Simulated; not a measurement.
Cell and atoms are relaxed with the symmetry kept. Start:

Space group R3m:H (No. 160). a = 4.229 Å, b = 4.229 Å, c = 20.702 Å, α = 90.00°, β = 90.00°, γ = 120.00°
```
atom site symmetry x y z
  In    3a        3m  0.3333  0.6667  0.2915
  Ga    3a        3m  0.0000  0.0000  0.1248
  As    3a        3m  0.0000  0.0000  0.0048
  As    3a        3m  0.3333  0.6667  0.1623
```

Level of theory: DFT PBEsol, scalar-relativistic, plane waves, PAW.

Cutoff 420 eV; k points 12×12×12 on the computed 4-atom cell (Γ-centred); Gaussian smearing, width 0.10 eV; no spin polarisation.

Task: What does it relax to?

Result: The volume decreases by 1.30 Å³/atom to 25.42 Å³/atom, and the energy falls by 11.6 meV/atom. Final structure:
```
In Ga As
1.0
     2.07647    1.19885    6.80800
    -2.07647    1.19885    6.80800
     0.00000   -2.39770    6.80800
In Ga As
1 1 2
Direct
  0.62435 0.62435 0.62435
  0.12499 0.12499 0.12499
  0.00527 0.00527 0.00527
  0.49539 0.49539 0.49539
```

Timing: a run of the PBEsol cell relaxation behind this (4 atoms in its input) took 1.8 min of wall time on one thread of AMD EPYC 9R45 (Zen 5), with a peak memory of 0.87 GiB. The host was shared, and the program was a development build.
